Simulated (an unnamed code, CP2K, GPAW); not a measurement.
**One calculation of GaSb, 3 ways**

```
CELL_PARAMETERS angstrom
4.32608 0.00000 0.00000
2.16304 3.74649 0.00000
2.16304 1.24883 3.53223
ATOMIC_POSITIONS crystal
Sb 0.75000 0.75000 0.75000
Ga 0.00000 0.00000 0.00000
```

Alike in all runs: task single point; functional PBE; k mesh 8 × 8 × 8; occupations gaussian, width 0.05 eV; no spin polarisation; no spin-orbit coupling. Pressure is positive in compression and, in plane waves, holds the error of the finite cutoff.

| program and potentials | plane-wave cutoff (eV) | notes | band gap (eV) | pressure (GPa) |
| --- | --- | --- | --- | --- |
| CP2K, POTENTIAL_UZH Sb GTH-PBE-q5, Ga GTH-PBE-q13; TZVP-MOLOPT-PBE-GTH basis | - | atomic basis | 0.08 | 2.92 |
| unnamed code, all-electron LAPW, scalar-relativistic | - | - | 0.04 | 2.33 |
| GPAW, GPAW PAW data sets (gpaw-data 1.2.1) | 600 | - | 0.09 | 2.32 |

The band gap spans 0.04 (unnamed code, all-electron LAPW, scalar-relativistic) to 0.09 eV (GPAW, GPAW PAW data sets (gpaw-data 1.2.1)), with all-electron results at 0.04. The pressure spans 2.32 (GPAW, GPAW PAW data sets (gpaw-data 1.2.1)) to 2.92 GPa (CP2K, POTENTIAL_UZH Sb GTH-PBE-q5, Ga GTH-PBE-q13; TZVP-MOLOPT-PBE-GTH basis), with all-electron results at 2.33. Spin-orbit coupling, left out here, moves the band edges of heavy atoms. Rows in atomic bases carry the error of their basis and grid, which can be large.

The functional is the same throughout but for its coding, so the spread measures potentials, basis and numerics; runs on potential files found faulty are left out.

All three calculations give GaSb a nearly vanishing gap, far below that of the real material, which is a clear semiconductor. The main cause is the semilocal functional, whose Kohn-Sham gap lacks the derivative discontinuity and places the conduction edge too low. That edge is an antibonding, largely s-like state at the zone centre, whereas the valence top is mainly Sb p, so the small gap is sensitive to both volume and the treatment of the core.

The positive pressures show that the cell is smaller than PBE would choose, in line with the functional's usual underbinding of such semiconductors. Expansion to the PBE equilibrium volume would lower the antibonding s state relative to the valence top and probably narrow or close the gap.

GPAW and LAPW nearly coincide in pressure, at 2.32 and 2.33 GPa, while CP2K gives 2.92 GPa, possibly through its pseudopotentials or basis. Yet CP2K's gap lies between the other two, so agreement in pressure does not guarantee equally close agreement in band edges.

Wall-clock times with 2 atoms in the input: PBE single point in the unnamed code, 14 s on one thread of Intel Xeon at 2.7 GHz. The hosts were shared, and the unnamed code was a development build.
